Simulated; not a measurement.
Geometry optimisation: input, command and trajectory.

```yaml
crystal:
  lattice:
    - [0.0, 4.076, 4.076]
    - [4.076, 0.0, 4.076]
    - [4.076, 4.076, 0.0]
  atoms:
    - { symbol: K, position: [0.25, 0.25, 0.25] }
    - { symbol: K, position: [0.75, 0.75, 0.75] }
    - { symbol: Te, position: [0.0, 0.0, 0.0] }
basis:
  ecutwfc: 420
kpoints:
  mp_grid: { grid: [6, 6, 6] }
hamiltonian:
  xc: pbe
scf:
  occupations: { method: gaussian, width: 0.02 }
output:
  forces: true
  stress: true
  eigenvalues: true
  write_density: true
  write_potential: true
  elf: true
  volumetric_format: npy
relax:
  adjacent_minimum: "off"
  f_tol: 0.005
  max_steps: 80
  cell: { stress_tol: 0.05 }
```

```bash
dft run input.yaml --threads 1 --pin off --max-ram 2560MiB --backend cpu --events-out ev --progress --plain --runs-dir out
```

Level of theory: DFT PBE, scalar-relativistic, plane waves, PAW.

Of 4 frames 3 are shown, positions in Å and forces in eV/Å; the SCF threshold varies from step to step. Steps run on the plane waves of an earlier cell, with a Pulay correction in the pressure. The basis is chosen afresh for the last frame, the zero of the energies, and at times for earlier ones too; energy and pressure step there, also at an unchanged geometry.

```xyz
3
Lattice="0.0000 4.0760 4.0760 4.0760 0.0000 4.0760 4.0760 4.0760 0.0000" Properties=species:S:1:pos:R:3:forces:R:3 pbc="T T T" step=1 free_energy_over_end_meV_per_atom=1.66 pressure_GPa=0.41
K     2.0380    2.0380    2.0380    0.0000    0.0000    0.0000
K     6.1140    6.1140    6.1140    0.0000    0.0000    0.0000
Te    0.0000    0.0000    0.0000    0.0000    0.0000    0.0000
3
Lattice="0.0000 4.0937 4.0937 4.0937 0.0000 4.0937 4.0937 4.0937 0.0000" Properties=species:S:1:pos:R:3:forces:R:3 pbc="T T T" step=2 free_energy_over_end_meV_per_atom=0.53 pressure_GPa=0.22
K     2.0469    2.0469    2.0469    0.0000    0.0000    0.0000
K     6.1406    6.1406    6.1406    0.0000    0.0000    0.0000
Te    0.0000    0.0000    0.0000    0.0000    0.0000    0.0000
3
Lattice="0.0000 4.1149 4.1149 4.1149 0.0000 4.1149 4.1149 4.1149 0.0000" Properties=species:S:1:pos:R:3:forces:R:3 pbc="T T T" step=4 free_energy_over_end_meV_per_atom=0.00 pressure_GPa=0.01
K     2.0575    2.0575    2.0575    0.0000    0.0000    0.0000
K     6.1724    6.1724    6.1724    0.0000    0.0000    0.0000
Te    0.0000    0.0000    0.0000    0.0000    0.0000    0.0000
```

The run took 13 s on 1 thread of Intel(R) Xeon(R) Platinum 8259CL CPU @ 2.50GHz (Skylake/Cascade Lake) (shared host), peak memory 0.54 GiB.